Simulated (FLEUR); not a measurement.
CdSe: equation of state with LDA (Moruzzi-Janak-Williams)

CdSe:

```
Cd Se
1.0
     0.00000    3.07027    3.07027
     3.07027    0.00000    3.07027
     3.07027    3.07027    0.00000
Cd Se
1 1
Direct
  0.00000 0.00000 0.00000
  0.25000 0.25000 0.25000
```

Measurements of this composition are mostly on another form, of space group No. 186.

| Item | Value |
| --- | --- |
| Program | FLEUR MaX-R8.1 (later development tree) |
| Task | equation of state |
| Functional | LDA (Moruzzi-Janak-Williams) |
| Potentials or basis | all-electron |
| Basis | FLAPW |
| Kmax | 4.73 1/bohr |
| k mesh | 8 × 8 × 8 |
| Occupations | fermi-dirac, width 0.05 eV |
| Spin | no spin polarisation |
| Gmax | 14.7 1/bohr |
| Muffin-tin radii | Cd 2.44, Se 2.07 bohr |
| lmax | Cd 10, Se 9 |
| Local orbitals a species | Cd 5, Se 4 |

```json
{
  "Equilibrium volume": "27.15 Å³/atom (rough: see the caveat)",
  "Bulk modulus": "58 GPa (rough)"
}
```

Energy against volume, from the lowest point:
```csv
volume (Å³/atom),energy (meV/atom)
27.206,0.00
27.784,2.54
28.942,18.86
30.100,47.49
30.679,65.52
```

Caveat: the minimum lies near or beyond the end of the volumes run.
